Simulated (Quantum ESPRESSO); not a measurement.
Crystal: HfSeS.

```
Hf Se S
1.0
     3.70204    0.00000    0.00000
    -1.85102    3.20606    0.00000
     0.00000    0.00000    6.28316
Hf Se S
1 1 1
Direct
  0.00000 0.00000 0.98812
  0.33333 0.66667 0.24248
  0.66667 0.33333 0.76939
```

The cell comes from a database or a generator and needn't be the stable form of this composition.

* Program: Quantum ESPRESSO 7.5
* Task: single point
* Functional: PBE
* Potentials or basis: SSSP 1.3 efficiency PBE
* Cutoff: 816 eV
* Density cutoff: 5987 eV
* k mesh: 8 × 8 × 5
* Occupations: fermi-dirac, width 0.05 eV
* Spin: no spin polarisation

On this cell: pressure 1.7 GPa; largest force 0.302 eV/Å; band gap on the k mesh 0.82 eV, indirect (least direct gap 1.64 eV).

The same run follows on a disturbed copy (atoms moved at random, drawn with an rms of 0.05 Å):

```
Hf Se S
1.0
     3.70204    0.00000    0.00000
    -1.85102    3.20606    0.00000
     0.00000    0.00000    6.28316
Hf Se S
1 1 1
Direct
  0.00056 0.00069 0.98486
  0.34013 0.67782 0.24726
  0.68580 0.34842 0.76137
```

Problem. What does the disturbed cell give?

Solution. The energy moves by +1.5 meV/atom; pressure -0.2 GPa; largest force 0.262 eV/Å; band gap on the k mesh 0.66 eV, indirect (least direct gap 1.59 eV).

Forces on the atoms (eV/Å):
```
Hf   0.072  0.123  0.115
Se   0.090  0.007 -0.246
S   -0.162 -0.131  0.131
```

Stress tensor (GPa, compression positive):
```
-0.31 -0.27  0.79
-0.27  0.07  0.42
 0.79  0.42 -0.37
```

Caveats: spin-orbit coupling is left out, which moves the levels of the heavy elements; an odd mesh through Γ misses points on the zone boundary, where band edges often lie; this functional lacks dispersion, which binds the layers, so the pressure and a relaxed spacing across them are unreliable (some runs).

Cost: of two timed runs behind this (PBE single point; inputs of 3 atoms), the shorter took 84 s of wall time and the longer 4.4 min, on one thread of Arm Neoverse V1. Launch command of the longer: `OMP_NUM_THREADS=1 pw.x -in pw.in > pw.out`. The hosts were shared with other jobs.
